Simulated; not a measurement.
A single-point calculation of YOF (started from an entry of an open crystallographic database) with the program, at the level HSE06. The cell was relaxed with r2SCAN and then strained (uniaxial -2.74 % along z, other directions held), with the atoms relaxed again with r2SCAN; k points keep the names of the unstrained zone.

```yaml
crystal:
  lattice:
    - [1.8982953591, 1.0959813366, 6.128333309]
    - [-1.8982953591, 1.0959813366, 6.128333309]
    - [0.0, -2.1919626731, 6.128333309]
  atoms:
    - { symbol: "Y", position: [0.2419811124, 0.2419811124, 0.2419811124] }
    - { symbol: "Y", position: [0.7580188876, 0.7580188876, 0.7580188876] }
    - { symbol: O, position: [0.1202011786, 0.1202011786, 0.1202011786] }
    - { symbol: O, position: [0.8797988214, 0.8797988214, 0.8797988214] }
    - { symbol: F, position: [0.3698991836, 0.3698991836, 0.3698991836] }
    - { symbol: F, position: [0.6301008164, 0.6301008164, 0.6301008164] }
kpoints:
  mp_grid: { grid: [4, 4, 4] }
  band_path:
    path:
      - [0.0, 0.0, 0.0]
      - [0.5, 0.5, 0.5]
      - [0.8131636615, 0.1868363385, 0.5]
      - [0.5, -0.1868363385, 0.1868363385]
      - [0.5, 0.0, 0.0]
      - [0.3434181693, -0.3434181693, 0.0]
      - [0.6565818307, 0.0, 0.3434181693]
      - [0.5, 0.0, 0.5]
      - [0.5, -0.1681527047, 0.1681527047]
      - [-0.026042, 0.302083, -0.359375]
      - [0.0, 0.338542, -0.338542]
    npoints: 1
hamiltonian:
  xc: hse06
scf:
  occupations: { method: fixed }
  n_extra_bands: 5
output:
  forces: true
  stress: true
  eigenvalues: true
  write_density: true
  write_potential: true
  elf: true
  volumetric_format: npy
```

In the abridged output below, numbers in square brackets stand for lines, or ends of lines, that were taken out.
```
scf.n_extra_bands = 5 over 24 filled bands (N_el = 48.0): the run solves 29 bands
Functional definition: HSE06
Crystal: 6 atoms, lattice volume = 76.500 Å³
Basis set: ecut = 420 eV, 1491 PW (Γ), FFT grids on a1−a2, a2, −a2+a3
Symmetry: 12 space group operations
Space group: R-3m (ITA 166)
k-points: 13 of 64
[warm-up without exact exchange]
SCF 1 stopped early in 2 iterations: F = -10461.570589 eV  dr2 = 7.46e-4
[exact exchange on]
Exchange kernel: α = 0.2500, screened, ω = 0.2079 Å⁻¹, Wigner–Seitz truncation, v(0) = 1031.0229 eV·Å³, q-mesh 4×4×4
SCF 2 stopped early in 8 iterations: F = -10466.299277 eV  dr2 = 3.21e-6
hybrid outer 1: dexx = +2.510e-2 eV, tail = 2.92e-5 eV
SCF 3 converged in 4 iterations: F = -10466.299378 eV  dr2 = 6.92e-10
hybrid outer 2: dexx = +7.088e-7 eV, tail = 1.31e-8 eV, Δε = 2.15e-3 eV, ΔF = 7.73e-3 eV/Å
hybrid SCF converged: 2 outer / 12 inner (+2 warm-up)
Free energy (F): -10466.299378 eV
[1]
--- Forces (eV/Å), atoms counted from 1 ---
[2]
--- Stress (GPa, compression-positive) ---
        2.552083       0.000000       0.000000
        0.000000       2.552083       0.000000
        0.000000       0.000000       6.048665
  P = ⅓ Tr σ = 3.7176 GPa (37.176 kbar)
--- Band table (eV; the first three rows and the last of 13) ---
[3]
```

The rows of the band table are 0: (0, 0, 0) = Γ, 1: (0, 0, 1/4), 2: (0, 0, -1/2) = L, 12: (-1/2, -1/2, -1/2) = T.

Problem. Fill in the blanks. They hold the Fermi energy and the band table, the forces.

Solution.
```
[1]
Fermi energy:    7.408843 eV
[2]
  atom   1  Y       0.00000      0.00000    -0.14201
  atom   2  Y       0.00000      0.00000      0.14201
  atom   3  O       0.00000      0.00000      0.04428
  atom   4  O       0.00000      0.00000    -0.04428
  atom   5  F       0.00000      0.00000    -0.00266
  atom   6  F       0.00000      0.00000      0.00266
[3]
  k-point 0: bands = […, 5.7007, 5.8990, 5.8990, 6.4762, 6.4762, 7.3591, 14.8977, 15.6414, 15.6414, 16.3687, …]
  k-point 1: bands = […, 5.3507, 5.7928, 6.0862, 6.5329, 6.8040, 7.2286, 15.2365, 15.8292, 15.9101, 16.4049, …]
  k-point 2: bands = […, 5.5596, 5.7711, 6.1600, 6.7512, 7.1641, 7.1778, 14.9807, 15.7416, 16.1210, 16.8263, …]
  k-point 12: bands = […, 5.4854, 5.9636, 5.9636, 6.3184, 6.3184, 6.9793, 15.5200, 15.6460, 15.6460, 16.5262, …]
```
The trailing digits, and the zero of the energies, depend on the potentials and thresholds.

HSE06 gives an indirect gap of 6.642 eV, from k = (-0.026, 0.302, -0.359) to Γ–S₀ (0.99 of the way from Γ); the least direct gap is 6.643 eV at k = (1/2, -0.168, 0.168). Least and direct gap differ so little that the kind isn't settled. Edges are sought over the mesh and the listed points. The mean pressure at these positions is +3.7 GPa, compression counted positive. (The program warns that its thresholds are loose for a hybrid's stress.) The largest force is 0.14 eV/Å.

Command: `dft run input.yaml --threads 4 --pin off --max-ram 4608MiB --backend cpu --events-out ev --progress --plain --runs-dir out`. It took 91 s on 4 threads of Intel(R) Xeon(R) Processor @ 2.70GHz, with other jobs on the host; peak host memory 1.4 GiB.

The values are computed, spin-unpolarised, and not measurements.

The meshes of the hybrids are coarse, so their gaps aren't converged to the digits shown.
